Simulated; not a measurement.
LDA, PBE, PBEsol and r²SCAN on GdRh

```
Gd Rh
1.0
     3.43500    0.00000    0.00000
     0.00000    3.43500    0.00000
     0.00000    0.00000    3.43500
Gd Rh
1 1
Direct
  0.00000 0.00000 0.00000
  0.50000 0.50000 0.50000
```

Atoms are numbered in the order listed.

The cell is COD entry 1523669, as deposited and not checked against the literature; nothing was relaxed.

Semilocal functionals without a Hubbard term describe localised f shells poorly; where the shell is localised, the real material differs.

The magnetic state is the one reached from the start moments; no search over orders was made, so it needn't be the ground state.

Spin–orbit coupling is left out, though it moves levels of the heavy atoms by tenths of an eV or more.

One fixed cell is solved with several functionals by all-electron LAPW, scalar-relativistically. A positive pressure means that the functional wants a larger cell.

Settings: a Γ-centred 10×10×10 k mesh, Fermi–Dirac smearing of 0.05 eV, basis error target 1 meV/atom, spin-polarised from start moments Gd1 7 μB.

**Question.** Order the settings by the pressure that they give at this fixed cell, lowest first.
A. PBEsol
B. LDA
C. r²SCAN
D. PBE

**Answer.** B (-6.54 GPa), A (-2.90 GPa), C (1.31 GPa), D (2.66 GPa).

```
setting  P (GPa)  spin moment on Gd1 (μB)  lowest spin-up level at Γ above −25 eV, from the valence-band top or, without a gap, the Fermi level (eV)
    PBE     2.66                     7.02                                                                                                     -21.85
    LDA    -6.54                     6.99                                                                                                     -21.70
 PBEsol    -2.90                     7.01                                                                                                     -21.77
 r²SCAN     1.31                     7.15                                                                                                     -23.12
```

Run times: 4 timed runs behind this (inputs of 2 atoms) took 69 s to 3.7 min of wall time each, on one thread of Arm Neoverse V1 (where recorded). Some hosts were shared with other jobs. The program was a development build.
